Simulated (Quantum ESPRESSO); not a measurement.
## LiMnO2 in Quantum ESPRESSO: tuning ranks x threads

Crystal: LiMnO2.

```
Mn O Li
1.0
     1.51112    0.87244    4.88338
    -1.51112    0.87244    4.88338
     0.00000   -1.74489    4.88338
Mn O Li
1 2 1
Direct
  0.99886 0.00585 0.99554
  0.73365 0.73538 0.75713
  0.25888 0.23428 0.27676
  0.50112 0.49404 0.51093
```

The cell comes from a database or a generator and needn't be the stable form of this composition.

The cell isn't the ideal one: atoms moved at random, drawn with an rms of 0.05 Å.

| Item | Value |
| --- | --- |
| Program | Quantum ESPRESSO 7.5 |
| Task | single point |
| Functional | PBE |
| Potentials or basis | SSSP 1.3 efficiency PBE |
| Cutoff | 884 eV |
| Density cutoff | 10612 eV |
| k mesh | 8 × 8 × 8 |
| Occupations | fermi-dirac, width 0.1 eV |
| Spin | collinear spin, ferromagnetic start |
| Starting moments | [4.0, 0.0, 0.0, 0.0] μB |

These are the settings of the first run; the series varies ranks x threads, with any setting tied to it.

Hardware: Arm Neoverse N1.

```
ranks x threads  energy less the last converged row (meV/atom)  SCF cycles  wall time (s)
           16x1                                           0.00          15            280
            8x2                                           0.00          15            550
            4x4                                           0.00          15           1100
            2x8                          timed out after 560 s           -              -
```

Fastest here: 16x1 (280 s); slowest of those that converged: 4x4 (1100 s). These are single runs, one after another on one machine, so differences under about a fifth mean little.

Caveat: a cell with one magnetic atom can't hold antiferromagnetic order, which such compounds often take.
